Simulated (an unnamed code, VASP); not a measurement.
## Two plane-wave programs on Fe2Ge

Contents of INCAR:

```
PREC = Accurate
ENCUT = 520
EDIFF = 1E-7
ISMEAR = -1
SIGMA = 0.05
LREAL = False
LASPH = True
NELM = 150
ALGO = Normal
ISIF = 2
LWAVE = False
LCHARG = False
ISPIN = 2
MAGMOM = 0 3 3
LORBIT = 11
LMAXMIX = 4
GGA = PE
NBANDS = 26
```

The input KPOINTS:

```
regular mesh
0
Gamma
  7 7 10
```

File POSCAR:

```
Fe2Ge
1.0
    4.1912086188      0.0000000000      0.0000000000
   -2.0956043094      3.6296931365      0.0000000000
    0.0000000000      0.0000000000      2.6438603215
Ge Fe
1 2
Direct
    0.0000000000      0.0000000000      0.0000000000
    0.3333333333      0.6666666667      0.5000000000
    0.6666666667      0.3333333333      0.5000000000
```

Contents of input.yaml:

```yaml
crystal:
  lattice:
    - [4.1912086188, 0.0, 0.0]
    - [-2.0956043094, 3.6296931365, 0.0]
    - [0.0, 0.0, 2.6438603215]
  atoms:
    - { symbol: Ge, position: [0.0, 0.0, 0.0] }
    - { symbol: Fe, position: [0.3333333333, 0.6666666667, 0.5], spin: 3.0 }
    - { symbol: Fe, position: [0.6666666667, 0.3333333333, 0.5], spin: 3.0 }
hamiltonian:
  xc: pbe
  pseudopotentials: { kind: paw }
magnetization:
  spin_polarized: true
kpoints:
  mp_grid: { grid: [7, 7, 10] }
scf:
  occupations: { method: fermi_dirac, width: 0.05 }
output:
  forces: true
  stress: true
  eigenvalues: true
  write_density: true
  write_potential: true
  elf: true
  volumetric_format: npy
```

Change from the starting cell: volume scaled by 1.02.

Alike in both runs: task single point; functional PBE; k mesh 7 × 7 × 10; occupations fermi-dirac, width 0.05 eV; collinear spin, ferromagnetic start.

|  | VASP | unnamed code |
| --- | --- | --- |
| version | VASP 6.6.1 | unnamed code |
| potentials or method | VASP PAW PBE potentials, release 64 (Ge_d, Fe) | unnamed-code PAW |
| plane-wave cutoff (eV) | 520 | 420 |
| valence electrons in the cell | 30 | 46 |

```csv
,VASP,unnamed code,unnamed code less VASP
gap on the k mesh at the Fermi level (eV),none,none,-
pressure (GPa),-2.2,-2.1,+0.12
largest component of the traceless stress (GPa),0.29,0.40,+0.109
net moment per atom (μB),1.72,1.72,+0.003
size of the moment on the site where the two differ most (μB),2.54,2.52,-0.017
```

Site moments also hang on the region over which each program counts them. A gap of «none» marks a metal or a gap that the smearing closes. The two sets of potentials don't hold the same shells in valence.

How long it took:

- unnamed code: 11 s of wall time on 2 threads of an Intel Xeon at 2.5 GHz (Skylake/Cascade Lake), started by `dft run input.yaml --threads 2 --pin off --max-ram 5120MiB --backend cpu --events-out ev --progress --plain --runs-dir out`.

Each time is that of a single run on a shared host, so it is rough. A run may also have computed things that aren't shown. The unnamed code was a development build.
